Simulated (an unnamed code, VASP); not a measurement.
## One calculation of SnSe2, two programs

```
CELL_PARAMETERS angstrom
-3.14297 3.14297 5.22257
3.14297 -3.14297 5.22257
3.14297 3.14297 -5.22257
ATOMIC_POSITIONS crystal
Sn 0.50000 0.50000 0.00000
Sn 0.25000 0.75000 0.50000
Se 0.37500 0.87430 0.99930
Se 0.12570 0.12500 0.50070
Se 0.87500 0.37570 0.00070
Se 0.62430 0.62500 0.49930
```

Alike in both runs: task single point; functional PBE; k mesh 6 × 6 × 6; occupations gaussian, width 0.02 eV; no spin polarisation.

```csv
,VASP,unnamed code
version,VASP 6.6.1,unnamed code
potentials or method,"VASP PAW PBE potentials, release 64 (Sn_d, Se)","scalar-relativistic, plane waves, PAW"
plane-wave cutoff (eV),520,420
valence electrons in the cell,52,92
```

```csv
,VASP,unnamed code,unnamed code less VASP
gap on the k mesh at the Fermi level (eV),1.30,1.30,+0.004
least direct gap on the mesh (eV),1.30,1.30,+0.004
pressure (GPa),0.1,0.1,-0.03
rms of the force components (eV/Å),0.008,0.003,-0.0051
```

Atom by atom the forces differ by 0.005 eV/Å (rms over components). The two sets of potentials don't hold the same shells in valence.

Caveats: spin-orbit coupling is left out, which moves the levels of the heavy elements. A k mesh can miss the band edges.

How long it took:

- unnamed code: 115 s of wall time on 1 thread of an AMD EPYC (Zen 3), started by `dft run input.yaml --threads 1 --pin off --max-ram 2560MiB --backend cpu --events-out ev --progress --plain --runs-dir out`.

Each run was timed once on a shared host, so it is rough. A time includes anything else that the run computed. The unnamed code was a development build.
